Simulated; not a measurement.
Rb2ThF6, a database entry at a rescaled volume

```yaml
crystal:
  lattice:
    - [3.46342, 5.99882, 0.00000]
    - [-3.46342, 5.99882, 0.00000]
    - [0.00000, 0.00000, 3.87297]
  atoms:
    - { symbol: F, position: [0.22000, 0.78000, 0.50000] }
    - { symbol: F, position: [0.78000, 0.00000, 0.50000] }
    - { symbol: F, position: [0.00000, 0.22000, 0.50000] }
    - { symbol: Rb, position: [0.33330, 0.33340, 0.50000] }
    - { symbol: Rb, position: [0.66670, 0.66660, 0.50000] }
    - { symbol: F, position: [0.64000, 0.36000, 0.00000] }
    - { symbol: F, position: [0.36000, 0.00000, 0.00000] }
    - { symbol: F, position: [0.00000, 0.64000, 0.00000] }
    - { symbol: Th, position: [0.00000, 0.00000, 0.00000] }
```

Single point with PBE, no spin polarisation. Cutoff 420 eV, PAW datasets, 5×5×7 Γ-centred k mesh, fermi-dirac filling (width 0.1 eV).

- Forces: The largest is on F6 (and as large on other atoms): 1.35 eV/Å, components (1.35, 0.00, 0.00). It makes 0° with the line to a nearest neighbour, Th9 at 2.49 Å, pointing towards it.
- Charges: Bader charges in e: Rb +0.90, Th +2.95, F -0.79. In the mean Th gives up most and F takes most.
- Electronic structure: The gap is 5.36 eV, indirect (the least direct gap found is 5.44 eV).
- Band edges: Within 0.7 eV of the edges, the states project mainly on F p (96 %) below the gap and on Th f (93 %) above it.

Origin: a database entry at a rescaled volume. Caveats: no spin-orbit coupling, which can shift this gap by tenths of an eV.

The run behind this (9 atoms in its input) took 70 s on one thread (processor not recorded). The program was a development build.
